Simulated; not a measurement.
Space group P3m1 (No. 156). a = 3.750 Å, b = 3.750 Å, c = 6.266 Å, α = 90.00°, β = 90.00°, γ = 120.00°
```tsv
atom	site	symmetry	x	y	z
Zr	1c	3m.	0.6667	0.3333	0.0125
Se	1b	3m.	0.3333	0.6667	0.7549
S	1a	3m.	0.0000	0.0000	0.2327
```

Equation of state of this ZrSeS structure (not necessarily the ground state), with shape and atoms relaxed at each volume where symmetry leaves them free. Computed with DFT r2SCAN, scalar-relativistic, plane waves, PAW.

Cutoff 500 eV; k points 9×9×6 on the computed 3-atom cell (Γ-centred); Gaussian smearing, width 0.02 eV; no spin polarisation.

```csv
V (Å³/atom),E − E(largest V) (meV/atom),P (GPa),gap on mesh (eV)
23.912,3.24,1.51,0.94
24.675,-1.65,0.60,0.99
25.438,-2.98,0.01,1.04
26.201,-2.09,-0.34,1.07
26.964,0.00,-0.50,1.09
```

**Question.** Fit a third-order Birch–Murnaghan equation to E(V).

**Answer.** V0 = 25.45 Å³/atom, B0 = 15 GPa, B0' = 16.7. B0' is unusual or poorly fixed by this range.

 The cell holds layers, and where no dispersion correction was added their binding is poorly described.

Wall times with 3 atoms in the input, where recorded: r2SCAN fixed-volume relaxation (4 runs), 99 s to 2.5 min each; r2SCAN cell relaxation, 2.4 min. They ran on one thread (processor not recorded). Each time covers all that its run computed. The program was a development build.
